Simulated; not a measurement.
Input and command of a calculation (plane waves; scalar-relativistic PAW potentials unless the input names others):

```yaml
crystal:
  lattice:
    - [1.79759646, -2.32977598, 0.0]
    - [1.79759646, 2.32977598, 0.0]
    - [0.0, 0.0, 4.869488]
  atoms:
    - { symbol: Zr, position: [0.5, 0.5, 0.5] }
    - { symbol: Nb, position: [0.0, 0.0, 0.0] }
basis:
  ecutwfc: "30 meV"
kpoints:
  mp_grid: { grid: [16, 16, 10] }
hamiltonian:
  xc: lda
scf:
  occupations: { method: gaussian, width: 0.15 }
  max_iter: 50
output:
  forces: true
  eigenvalues: true
  stress: true
```

```bash
dft run input.yaml --threads 1 --pin off --max-ram 1228MiB --backend cpu --events-out ev --progress --plain --runs-dir out
```

Problem. What will the program do with this input?

Solution. The program refuses it, because of a cutoff in the wrong unit (basis.ecutwfc: 420 → "30 meV"). With the sound run's settings it is accepted.

Abridged log:
```
Error: inconsistent input (basis.ecutwfc, kpoints): the smallest per-k basis holds n_pw = 0 plane waves (k-point 1, counted from 0 among those solved) but the deck needs at least 14 band(s) per channel, and no run solves more bands than the smallest per-k basis has plane waves; raise basis.ecutwfc until the smallest per-k basis, which caps the automatic band count, holds at least 14 plane waves
```